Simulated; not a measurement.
# PtRh: what changed settings do, part 2 of 2

Aim: change settings of a sound input for PtRh at random, sound and unsound, see how each run ends, and step back from each failure until it runs.

DFT PBE, scalar-relativistic, plane waves, PAW for the reference; the trials change it, as their inputs show. The steps go on from the part before.

These settings were drawn at random to show what each does; none of the numbers is a converged property of the crystal.

The input of step 2, to which the differences refer:

```yaml
crystal:
  lattice:
    - [1.370260657, 0.7911203592, 4.4762400203]
    - [-1.370260657, 0.7911203592, 4.4762400203]
    - [0.0, -1.5822407183, 4.4762400203]
  atoms:
    - { symbol: Rh, position: [0.5, 0.5, 0.5] }
    - { symbol: Pt, position: [0.0, 0.0, 0.0] }
basis:
  ecutwfc: 420
kpoints:
  mp_grid: { grid: [6, 6, 6] }
hamiltonian:
  xc: pbe
scf:
  occupations: { method: gaussian, width: 0.1 }
output:
  forces: true
  stress: true
  eigenvalues: true
```

## Step 7: Trial 5

Changes to input.yaml since step 2:

```diff
@@ -9,3 +9,3 @@
 basis:
-  ecutwfc: 420
+  ecutwfc: "18 Ry"
 kpoints:
@@ -20 +20,2 @@
   eigenvalues: true
+  optics: { e_range: [0, 10], sigma: 0.2 }
```

The run is started by

```sh
dft run input.yaml --threads 1 --pin off --max-ram 1331MiB --backend cpu --events-out ev --progress --plain --runs-dir out
```

The log of the run:

```text
Warning: basis.ecutwfc = 244.902476213892 eV is below the records' recommended 420 eV, and the density's cutoff is lower with it unless basis.ecutrho_ratio is high enough to keep the records' density cutoff: compare with a run at a higher cutoff
Warning: RAYON_NUM_THREADS=1 ignored (pool sized by the plan → 1); use --threads N
basis.fft_grid_basis auto: the FFT boxes are laid along the combinations [[1, 0, -1], [0, 1, -1], [0, 0, 1]] of the cell's own vectors, 2.741, 2.741 and 4.748 Å long. The dense box has 15×15×25 points. Along the cell's own vectors, as sized, it would have 25×25×25, 2.78 times as many. Of the 12 symmetry operations that the crystal satisfies within crystal.symmetry.tolerance (time reversal apart; of a slab, those that keep its plane) the dense box along the cell's own vectors carries 12, and the one as laid loses 8 of those. basis.fft_grid_basis: typed keeps the cell's own vectors: state it where this run's energies or levels are differenced outside the engine with another run's, or held beside a run that keeps those vectors.
Engine: dft, x86_64-unknown-linux-gnu
Pseudopotentials: kind: paw
Pseudopotential: Rh, paw, valence charge 17, recommended cutoff 420 eV (normal), Rh.paw
Pseudopotential: Pt, paw, valence charge 18, recommended cutoff 420 eV (normal), Pt.paw
Functional definition: PBE
  parameter kappa = 0.804
  parameter beta = 0.06672455060314922
  exchange = pbe_x(kappa = kappa, mu = beta*pi^2/3)
  correlation = pbe_c(beta = beta)
Crystal: 2 atoms, lattice volume = 29.115 Å³
Basis set: ecut = 244.902476213892 eV, 257 PW (Γ), FFT grids on a1−a3, a2−a3, a3, exchange–correlation on 30×30×50 points (8 copies of the dense FFT grid, shifted against one another)
Bands: 22, of which v1, the nominal top of the filled ones, is band 18 counted from 1 (17 counted from 0)
Symmetry: 12 space group operations
Space group: R-3m (ITA 166), of the structure as read, at distance tolerance 3.1e-5 Å
k-points: 32 of 216
Non-local potential: Rh, projectors of the file, l = 0: 3, l = 1: 2, l = 2: 2, l = 3: 1
Non-local potential: Pt, projectors of the file, l = 0: 3, l = 1: 2, l = 2: 2, l = 3: 1
PAW form: soft (Blöchl's): semilocal exchange-correlation on the pseudo side does not see the compensation charge
PAW one-centre angular grid: Rh, 590 points (default); XC on 64 Gauss nodes
PAW one-centre angular grid: Pt, 590 points (default); XC on 64 Gauss nodes
Initial density: superposition of atomic densities (neutral atoms: chi_scale 0, normalization atom), corrected by the library's trained network
Initial wavefunctions: pseudopotential atomic-orbital guess
Functional: x = pbe(κ = 0.804, μ = 0.2195149727645171), c = pbe(β = 0.06672455060314922)
SCF iter   1: F=—  HF=-18922.309083 eV  |F-HF|=—  |Δ(HF+E_count)|=         —  Δρ=5.31e-2  dr2=4.65e-1  ethr=1.77e-3  ⟨swp⟩=4.3  Hψ=2563  notcnv=0
preconditioner: auto → Kerker (q_TF=auto, 2.813 Å⁻¹)  [metal: Δε(μ)=0.061 eV  Ē_g=9.372 eV  σ=0.100 eV  W_gap=0.31  n_scr=16 (ndim 8)  ℏωp=30.0 eV  f_vac=0.000  D(μ)=2.87/eV (n_scr^D=36)]
SCF iter   2: F=—  HF=-18922.207810 eV  |F-HF|=—  |Δ(HF+E_count)|=   1.01e-1  Δρ=2.60e-2  dr2=1.14e-1  ethr=1.33e-3  ⟨swp⟩=2.0  Hψ=1077  notcnv=0  defer=8
SCF iter   3: F=—  HF=-18922.184210 eV  |F-HF|=—  |Δ(HF+E_count)|=   2.36e-2  Δρ=4.26e-3  dr2=2.55e-3  ethr=3.25e-4  ⟨swp⟩=2.3  Hψ=1185  notcnv=0  defer=8
SCF iter   4: F=—  HF=-18922.183979 eV  |F-HF|=—  |Δ(HF+E_count)|=   2.31e-4  Δρ=1.42e-3  dr2=9.09e-4  ethr=7.28e-6  ⟨swp⟩=2.4  Hψ=1195  notcnv=0  defer=8
SCF iter   5: F=—  HF=-18922.183891 eV  |F-HF|=—  |Δ(HF+E_count)|=   8.78e-5  Δρ=4.05e-4  dr2=1.26e-4  ethr=2.60e-6  ⟨swp⟩=1.0  Hψ=696  notcnv=0  defer=8
SCF iter   6: F=—  HF=-18922.183880 eV  |F-HF|=—  |Δ(HF+E_count)|=   1.06e-5  Δρ=9.61e-5  dr2=5.03e-6  ethr=3.61e-7  ⟨swp⟩=1.0  Hψ=696  notcnv=0  defer=8
SCF iter   7: F=—  HF=-18922.183856 eV  |F-HF|=—  |Δ(HF+E_count)|=   2.48e-5  Δρ=3.90e-5  dr2=3.87e-7  ethr=1.44e-8  ⟨swp⟩=2.2  Hψ=1000  notcnv=0  defer=8
SCF iter   8: F=—  HF=-18922.183853 eV  |F-HF|=—  |Δ(HF+E_count)|=   3.02e-6  Δρ=1.75e-5  dr2=2.88e-8  ethr=1.11e-9  ⟨swp⟩=1.2  Hψ=770  notcnv=0  defer=8
SCF iter   9: F=—  HF=-18922.183853 eV  |F-HF|=—  |Δ(HF+E_count)|=   3.73e-9  Δρ=1.92e-6  dr2=1.86e-9  ethr=8.24e-11  ⟨swp⟩=1.0  Hψ=696  notcnv=0  defer=8
SCF iter  10: F=—  HF=-18922.183853 eV  |F-HF|=—  |Δ(HF+E_count)|=  1.46e-10  Δρ=2.70e-7  dr2=1.16e-11  ethr=5.31e-12  ⟨swp⟩=1.0  Hψ=697  notcnv=0  defer=8
SCF iter  11: F=-18922.183853 eV  HF=-18922.183853 eV  |F-HF|=3.64e-12  |Δ(HF+E_count)|=  7.28e-12  Δρ=6.25e-8  dr2=1.23e-12  ethr=1.00e-12  ⟨swp⟩=5.7  Hψ=2453  notcnv=0
SCF 1 converged in 11 iterations: F = -18922.183853 eV  dr2 = 1.23e-12
Optics k sum: 0 of 32 k-points
[...]
WARN: the run was ended behind the SCF: a stop after 1 completed k-points of the optical sum inside the mesh's cells. The result of record stands; what else was asked for is given out only as far as it was finished by then, or is formed of that. The run will not end as completed
SCF converged after 11 iterations
Free energy (F): -18922.183853 eV
Harris-Foulkes:  -18922.183853 eV  (|F-HF|=3.64e-12)
Internal energy: -18922.166659 eV  (E = F + TS)
E sigma→0 (E₀):  -18922.175256 eV
Entropy (-TS):   -0.017194 eV (-8.597 meV/atom)
Fermi energy:    22.675404 eV
--- Per-component energies (eV) ---
  E_band       = -229.604621
  E_kinetic    = 1228.204560
  E_local      = -3035.499792  (includes V_loc(G=0)·N_el)
  E_nonlocal   = 532.279368
  E_hartree    = 1091.578434
  E_xc         = -487.621370
  E_vxc        = -586.593771  (∫ρ·V_xc dr)
  E_paw        = -13033.053699  (= ΣΔE_a)
  E_vpaw       = -551.158067  (= ΣTr[D̂ρ^β])
  E_aug_tail   = 0.006217  (compensation charges beyond the density's cutoff)
  E_ewald      = -5218.060378
  E_smearing   = -0.017194  (= −TS)
  E_closure    = 0.000000  (closes the sum)
  Σ components = -18922.183853   (vs F -18922.183853, Δ=0.00e0)
--- Forces (eV/Å), atoms counted from 1 ---
  atom   1  Rh    -0.00000000     0.00000000     0.00000000
  atom   2  Pt     0.00000000     0.00000000    -0.00000000
  max |Σ_I F_I| component: 4.79e-29 eV/Å
--- Stress (GPa, compression-positive) ---
       20.872500       0.000000       0.000000
        0.000000      20.872500      -0.000000
        0.000000      -0.000000      16.080685
  P = ⅓ Tr σ = 19.2752 GPa (192.752 kbar)
--- Band table (eV; the first three rows and the last of 32) ---
  k-point 0: bands = ["-76.8853", "-56.3983", "-30.7920", "-30.5966", "-30.5966", "-24.1082", "-23.8251", "-23.8251", "13.2183", "16.1846", "18.6362", "18.6362", "19.2801", "19.5178", "19.5178", "21.3784", "21.3784", "22.9567", "23.0887", "23.0887", "29.9490", "37.3086"]
  k-point 1: bands = ["-76.8793", "-56.3847", "-30.7738", "-30.7001", "-30.6291", "-24.0888", "-23.9419", "-23.8593", "14.2282", "16.8507", "18.1654", "18.8814", "19.3215", "19.6974", "19.8849", "20.4078", "21.0236", "21.6610", "22.6954", "26.2985", "30.0350", "38.0189"]
  k-point 2: bands = ["-76.8677", "-56.3581", "-30.8946", "-30.7571", "-30.6883", "-24.1636", "-24.0799", "-23.9249", "15.9601", "17.4437", "17.7953", "18.5028", "19.1724", "19.6545", "20.0975", "21.0121", "22.0854", "22.2071", "22.6841", "28.3074", "32.0908", "33.2722"]
  k-point 31: bands = ["-76.8863", "-56.4006", "-30.8156", "-30.5975", "-30.5975", "-24.1509", "-23.8259", "-23.8259", "14.2806", "16.7252", "18.4489", "18.8940", "18.8940", "19.3994", "20.2511", "20.2511", "21.0200", "21.0200", "21.9324", "21.9324", "36.5827", "37.0397"]
Error: SIGTERM received: cancelled by the caller after 1 completed k-points of the optical sum inside the mesh's cells, in an analysis behind the self-consistent cycle: that cycle's result was reported, and what else the deck asks for behind it is given out only as far as it was finished by then, or is formed of that: a new run makes the rest, from the state that this one saved, where it saved one
```

Wall time 47 s (1 thread of an x86-64 CPU, shared host).

The SCF converged, but the job hit its time limit in the analysis after it, so its record is incomplete and it isn't used below.

The trial was not followed further.

## Step 8: Trial 6

Changes to input.yaml since step 2:

```diff
@@ -8,2 +8,3 @@
     - { symbol: Pt, position: [0.0, 0.0, 0.0] }
+total_charge: 2
 basis:
@@ -20 +21,3 @@
   eigenvalues: true
+magnetization:
+  spin_polarized: true
```

The run is started by

```sh
dft run input.yaml --threads 1 --pin off --max-ram 1331MiB --backend cpu --events-out ev --progress --plain --runs-dir out
```

The log of the run (excerpt; [...] marks lines left out):

```text
Warning: RAYON_NUM_THREADS=1 ignored (pool sized by the plan → 1); use --threads N
[...]
band count auto-derived: 23 (N_el = 33.0; filled up to band 17; 21 by the electrons, moments and atoms)
[...]
Pseudopotentials: kind: paw
Pseudopotential: Rh, paw, valence charge 17, recommended cutoff 420 eV (normal), Rh.paw
Pseudopotential: Pt, paw, valence charge 18, recommended cutoff 420 eV (normal), Pt.paw
Functional definition: PBE
[...]
Crystal: 2 atoms, lattice volume = 29.115 Å³
Basis set: ecut = 420 eV, 555 PW (Γ), FFT grids on a1−a3, a2−a3, a3, exchange–correlation on 40×40×64 points (8 copies of the dense FFT grid, shifted against one another)
Bands: 23, of which v1, the nominal top of the filled ones, is band 17 counted from 1 (16 counted from 0)
Symmetry: 12 space group operations
Space group: R-3m (ITA 166), of the structure as read, at distance tolerance 3.1e-5 Å
k-points: 32 of 216
[...]
SCF converged after 22 iterations
Magnetization: 0.0000 μB (16.5000 up, 16.5000 down)
Absolute magnetization: 0.0000 μB (∫|ρ↑−ρ↓|)
Spin contamination: 0.0000 ħ² per cell (⟨S²⟩ above its minimum at these occupations)
Per-site moments (μB) at R_I (Å): [(0.0, 1.1304650420162574), (0.0, 1.1304650420162574)]
Free energy (F): -18969.867897 eV
[...]
E sigma→0 (E₀):  -18969.857921 eV
Entropy (-TS):   -0.019951 eV (-9.976 meV/atom)
Fermi energy:    21.332120 eV
[...]
--- Forces (eV/Å), atoms counted from 1 ---
  atom   1  Rh     0.00000000     0.00000000    -0.00000000
  atom   2  Pt    -0.00000000     0.00000000     0.00000000
[...]
--- Stress (GPa, compression-positive) ---
        4.951457       0.000000       0.000000
        0.000000       4.951457      -0.000000
       -0.000000      -0.000000       1.047475
  P = ⅓ Tr σ = 3.6501 GPa (36.501 kbar)
--- Band table (eV; the first three rows and the last of 64) ---
[... band rows left out ...]
[...]
```

Run time: 8.9 s. Hardware: 1 thread of an x86-64 CPU, shared host; peak memory 0.33 GiB.

The run converges in 22 SCF iterations on 32 irreducible k-points: pressure 3.65 GPa (with the neutralising background of the charged cell), no gap on the mesh, cell moment 0.00 μB. It warns that no starting moments were given; that the state wasn't tested for a lower one.

## Step 9: The trials side by side

What follows sums up all 2 parts.

| trial | keys drawn | first outcome | set back | last run, energy against the reference (per atom) | its CPU time |
| --- | --- | --- | --- | --- | --- |
| 1 | the wavefunction cutoff, the solver | converged | none | 645 meV | 1.6 s |
| 2 | the structure, the charge, the wavefunction cutoff, the occupations, the outputs asked | converged | none | n/a | 2.5 s |
| 3 | the charge, the functional | converged | none | n/a | 3.4 s |
| 4 | the wavefunction cutoff | converged | none | -1.55 meV | 3.1 s |
| 5 | the wavefunction cutoff, the task | timeout | none | n/a | 47 s |
| 6 | the charge, the spin settings | converged | none | n/a | 8.9 s |

Of the 6 drawn inputs in this table 5 converged at once. Energies (at zero smearing) are compared only where functional, U, dispersion, potentials, charge, fields and number of atoms are the reference's. These settings were drawn at random to show what each does; none of the numbers is a converged property of the crystal.

Hardware used for the timed runs behind this: one thread of Intel Xeon Platinum 8259CL (Skylake/Cascade Lake), where recorded. Some machines were shared with other jobs. The program was a development build.
